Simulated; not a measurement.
This input for SiS2 was spoiled on purpose:

```yaml
crystal:
  lattice:
    - [-3.1472974623, 5.5338764997, 2.7968812259]
    - [3.1472974623, -5.5338764997, 2.7968812259]
    - [3.1472974623, 5.5338764997, -2.7968812259]
  atoms:
    - { symbol: Si, position: [0.75, 0.75, 0.0] }
    - { symbol: Si, position: [0.25, 0.25, 0.0] }
    - { symbol: S, position: [0.8961120135, 0.8159935942, 0.7121056077] }
    - { symbol: S, position: [0.1038879865, 0.1840064058, 0.2878943923] }
    - { symbol: S, position: [0.3961120135, 0.6840064058, 0.0801184193] }
    - { symbol: S, position: [0.6038879865, 0.3159935942, 0.9198815807] }
basis:
  ecutwfc: 420
  ecutrho_ratio: 4
kpoints:
  mp_grid: { grid: [8, 8, 8] }
hamiltonian:
  xc: pbe
scf:
  occupations: { method: gaussian, width: 0.05 }
  max_iter: 3
output:
  forces: true
  stress: true
```

Launched as:
```sh
dft run input.yaml --threads 4 --pin off --max-ram 7168MiB --backend cpu --events-out ev --progress --plain --runs-dir out
```

Problem. What is wrong with it?

Solution. Too few SCF iterations. Against the sound input: scf.max_iter: 3.

What the program printed:

SCF trace (energy estimate counted from the last row):
| iteration | ΔE (eV) | density residual (eV) |
| --- | --- | --- |
| 1 | -1.9e-03 | 2.39e-3 |
| 2 | 9.5e-04 | 4.66e-4 |
| 3 | 0.000 | 1.08e-4 |

```
Error: did not converge after 3 iterations: dr2 = 1.08e-4 (threshold 1.95e-7), under the density mixer `msr1`, which `scf.mixing.algorithm: auto` chose by the deck's other keys (type `scf.mixing.algorithm: msr1` to keep it); raise `scf.max_iter`, which need not help a stalled SCF, or adjust the mixing (`scf.mixing`) or, under a smearing, its width (`scf.occupations.width`, in either direction: another width is another result); this SCF holds its density and magnetisation to the symmetry operations that it keeps, and cannot end on a state that breaks one of them: if the state sought breaks one, re-run with `crystal.symmetry.detect: false`, without `crystal.symmetry.time_reversal: true`, on a non-collinear deck whose state breaks time reversal, with `crystal.symmetry.time_reversal: false` beside it (there exact exchange or a DFT+U term alone can polarise the run; a magnetic state wants starting …
```

The run ended without convergence. Run time: 3.2 s on 4 threads of AMD EPYC 7R43 64-Core Processor (Zen 3), on a shared host, peak memory 0.71 GiB. The run before the change (PBE, 420 eV, 8×8×8 mesh) gave:

```tsv
run	P (GPa)	gap on the mesh (eV)	cell moment (μB)	largest force component (eV/Å)
sound	0.0	3.10	–	0.006
```

The chain of runs began from a cell as deposited in COD, expanded in volume. The relaxation kept the space group but changed the cell's proportions, one axis by 8 % at equal volume, so the results may not describe the measured structure.

Of that run: Kohn–Sham gaps of semilocal functionals lie under measured ones, often by a third or more. The structure is built of weakly bound chains, and this functional has no dispersion term, so their spacing and all that hangs on it (volume, the soft elastic constants, low modes, dielectric constants) are poorly given.
